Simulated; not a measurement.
# ZrO2 (Fm-3m): settings compared, part 2 of 2

Earlier steps stand in the parts before.

**4. Phonons, PBE**

Input file input.yaml:

```yaml
crystal:
  lattice:
    - [0.0, 2.5450727058, 2.5450727058]
    - [2.5450727058, 0.0, 2.5450727058]
    - [2.5450727058, 2.5450727058, 0.0]
  atoms:
    - { symbol: Zr, position: [0.0, 0.0, 0.0] }
    - { symbol: O, position: [0.75, 0.75, 0.75] }
    - { symbol: O, position: [0.25, 0.25, 0.25] }
hamiltonian:
  xc: pbe
  pseudopotentials: { kind: paw }
kpoints:
  mp_grid: { grid: [7, 7, 7] }
scf:
  occupations: { method: fixed }
phonons:
  method: dfpt
  dielectric: true
  rigid_motions: translations
```

Potentials or basis: built-in PAW.

On the command line:

```bash
dft run input.yaml --threads 2 --pin off --max-ram 5632MiB --backend cpu --events-out ev --progress --plain --runs-dir out
```

Log:

```text
Warning: RAYON_NUM_THREADS=2 ignored (pool sized by the plan → 2); use --threads N
Engine: dft, aarch64-unknown-linux-gnu
Pseudopotentials: kind: paw
Pseudopotential: Zr, paw, valence charge 12, recommended cutoff 420 eV (normal), Zr.paw
Pseudopotential: O, paw, valence charge 6, recommended cutoff 420 eV (normal), O.paw
Functional definition: PBE
  parameter kappa = 0.804
  parameter beta = 0.06672455060314922
  exchange = pbe_x(kappa = kappa, mu = beta*pi^2/3)
  correlation = pbe_c(beta = beta)
Crystal: 3 atoms, lattice volume = 32.971 Å³
Basis set: ecut = 420 eV, 645 PW (Γ), exchange–correlation on 50×50×50 points (8 copies of the dense FFT grid, shifted against one another)
Bands: 16, of which v1, the nominal top of the filled ones, is band 12 counted from 1 (11 counted from 0)
Symmetry: 48 space group operations
k-points: 64 of 343 (irreducible under 4 space group operations, time reversal used)
Non-local potential: Zr, projectors of the file, l = 0: 3, l = 1: 2, l = 2: 2, l = 3: 2
Non-local potential: O, projectors of the file, l = 0: 2, l = 1: 2, l = 2: 1
PAW form: soft (Blöchl's): semilocal exchange-correlation on the pseudo side does not see the compensation charge
PAW one-centre angular grid: Zr, 590 points (default); XC on 64 Gauss nodes
PAW one-centre angular grid: O, 110 points (default); XC on 64 Gauss nodes
Initial density: superposition of atomic densities (neutral atoms: chi_scale 0, normalization atom), corrected by the library's trained network
Initial wavefunctions: pseudopotential atomic-orbital guess
Functional: x = pbe(κ = 0.804, μ = 0.2195149727645171), c = pbe(β = 0.06672455060314922)
SCF iter   1: F=—  HF=-5323.815135 eV  |F-HF|=—  |Δ(HF+E_count)|=         —  Δρ=2.19e-3  dr2=1.05e-3  ethr=1.77e-3  ⟨swp⟩=4.0  Hψ=4480  notcnv=0  defer=128
preconditioner: auto → none  [insulator: Δε(μ)=3.480 eV  Ē_g=17.265 eV  n_scr=14 (ndim 8)  ℏωp=30.3 eV  f_vac=0.022  ε∞_Penn≈4.1]
SCF iter   2: F=—  HF=-5323.814583 eV  |F-HF|=—  |Δ(HF+E_count)|=   5.52e-4  Δρ=1.47e-3  dr2=5.50e-4  ethr=4.37e-6  ⟨swp⟩=2.0  Hψ=2430  notcnv=0  defer=128
SCF iter   3: F=—  HF=-5323.814478 eV  |F-HF|=—  |Δ(HF+E_count)|=   1.05e-4  Δρ=5.76e-4  dr2=1.81e-5  ethr=2.29e-6  ⟨swp⟩=2.0  Hψ=1542  notcnv=0  defer=128
SCF iter   4: F=—  HF=-5323.814529 eV  |F-HF|=—  |Δ(HF+E_count)|=   5.07e-5  Δρ=1.53e-4  dr2=1.40e-6  ethr=7.56e-8  ⟨swp⟩=2.0  Hψ=1746  notcnv=0  defer=45
[... 60 lines left out ...]
       37.101600     0.000000     0.000000
        0.000000    37.101600    -0.000000
        0.000000    -0.000000    37.101600
  softest optical mode at Γ: 236.90 cm⁻¹; the repairs (sum rule, projections) moved no ω² at Γ by more than (2.22 cm⁻¹)²
  Born effective charges Z* (e; rows j = field, columns β = displacement):
    site 0:
         5.74901    0.00000   -0.00000
        -0.00000    5.74901    0.00000
         0.00000    0.00000    5.74901
    site 1:
        -2.87450   -0.00000    0.00000
         0.00000   -2.87450   -0.00000
        -0.00000   -0.00000   -2.87450
    site 2:
        -2.87450   -0.00000   -0.00000
         0.00000   -2.87450   -0.00000
        -0.00000    0.00000   -2.87450
  Z* charge neutrality: 1.026e-3 e pre-enforcement
  solved inside a basis spanned on kpoints, on 8×8×8 k-points, its susceptibility summed on 12×12×12: ε∞ is read to err by 1.6e-2, Z* by 1.9e-2 e (field_mesh: kpoints solves on kpoints); Z* is corrected for what the basis lacks
  optical modes at Γ without the LO–TO term, one row a degenerate level:
      ω (cm⁻¹)  modes    IR ((D/Å)²/amu)
        236.90      3            96.5668
        561.26      3             0.0000
  optical modes at Γ + LO–TO along q̂ = [1.0000, 0.0000, 0.0000]:
      ω (cm⁻¹)  modes    IR ((D/Å)²/amu)
        236.90      2            64.3779
        561.26      3             0.0000
        644.58      1            32.1889
  optical modes at Γ + LO–TO along q̂ = [0.0000, 1.0000, 0.0000]:
      ω (cm⁻¹)  modes    IR ((D/Å)²/amu)
        236.90      2            64.3779
        561.26      3             0.0000
        644.58      1            32.1889
  optical modes at Γ + LO–TO along q̂ = [0.0000, 0.0000, 1.0000]:
      ω (cm⁻¹)  modes    IR ((D/Å)²/amu)
        236.90      2            64.3779
        561.26      3             0.0000
        644.58      1            32.1889
```

second_order_force_constants.tsv:

```text
# format = dft-second-order-force-constants/2
# a1_ang = 0e0 2.5450727058e0 2.5450727058e0
# a2_ang = 2.5450727058e0 0e0 2.5450727058e0
[... 83 lines left out ...]
2	0	0	0	0	0	-2.4445220642302816e0	-1.0477058897466563e-31	1.5338962045964116e-31	-3.0609446582794463e-31	-2.4445220642302816e0	-6.306778591220067e-31	2.574754343429691e-31	-7.518830502887769e-31	-2.4445220642302816e0
2	1	0	0	0	1	-8.044673088226011e0	-1.5818304609900496e-31	5.615155748969005e-32	4.3140830754274083e-32	-8.04467308822601e0	1.3353114281084843e-32	-4.793425639363785e-32	1.3455830544785487e-31	-8.044673088226011e0
2	2	0	0	0	2	1.0489195152456293e1	2.629536350736706e-31	-2.095411779493312e-31	2.6295363507367054e-31	1.048919515245629e1	6.1732474484092185e-31	-2.0954117794933126e-31	6.17324744840922e-31	1.0489195152456293e1
```

Wall time 23 s (2 threads of Arm Neoverse V1, shared host); peak memory 0.47 GiB.

What came out:

| Quantity | Value |
| --- | --- |
| Free energy | -5323.8145 eV |
| Band gap on the k mesh | 3.45 eV, indirect (least direct gap 3.89 eV) |
| Electronic dielectric tensor (diagonal) | 5.79 |
| Born charges (mean of the diagonal) | Zr +5.75; O -2.87 e |
| Highest phonon frequency at Γ, LO-TO splitting left out | 561 cm⁻¹ |
| Static dielectric tensor (diagonal) | 42.90 |

Phonon frequencies in cm⁻¹ (negative: imaginary):
```csv
q point,frequencies
"(0.000, 0.000, 0.000)",0 0 0 237 237 237 561 561 561
```

Electronic dielectric tensor:
```
5.79 0.00 0.00
0.00 5.79 0.00
0.00 0.00 5.79
```

Born effective charge tensors (e):
atom 1, Zr
```
5.75 0.00 0.00
0.00 5.75 0.00
0.00 0.00 5.75
```
atom 2, O
```
-2.87  0.00  0.00
 0.00 -2.87  0.00
 0.00  0.00 -2.87
```
atom 3, O
```
-2.87  0.00  0.00
 0.00 -2.87  0.00
 0.00  0.00 -2.87
```

Static dielectric tensor, electrons and zone-centre modes:
```
42.90  0.00  0.00
 0.00 42.90  0.00
 0.00  0.00 42.90
```

Caveat: odd divisions of the mesh miss points on the zone boundary, where band edges often lie, so the gap on the mesh can be too wide. Expect the measured gap to be larger: semilocal functionals such as PBE lack the derivative discontinuity.

**5. The runs side by side**

| task | level | k mesh | atoms under strain | gap on the mesh (eV) |
| --- | --- | --- | --- | --- |
| elastic constants | PBE | 7 × 7 × 7 | relaxed | 3.45 |
| Born charges and dielectric tensor | LDA | 9 × 9 × 9 | - | 3.30 |
| phonons | PBE | 7 × 7 × 7 | - | 3.45 |

Alike in all rows: potentials or basis built-in PAW; no spin polarisation; cell as given; cutoff (eV) 420; smearing fixed.

On the cell as given the gap runs from 3.30 eV (LDA) to 3.45 eV (PBE); the meshes differ, which moves gaps too.

Caveats: odd divisions of the mesh miss points on the zone boundary, where band edges often lie, so the gap on the mesh can be too wide; the cell is more than 3 GPa from zero pressure, which shifts response properties (some runs).

Total energies depend on the potentials used, so only differences within one code and one set of settings carry meaning.
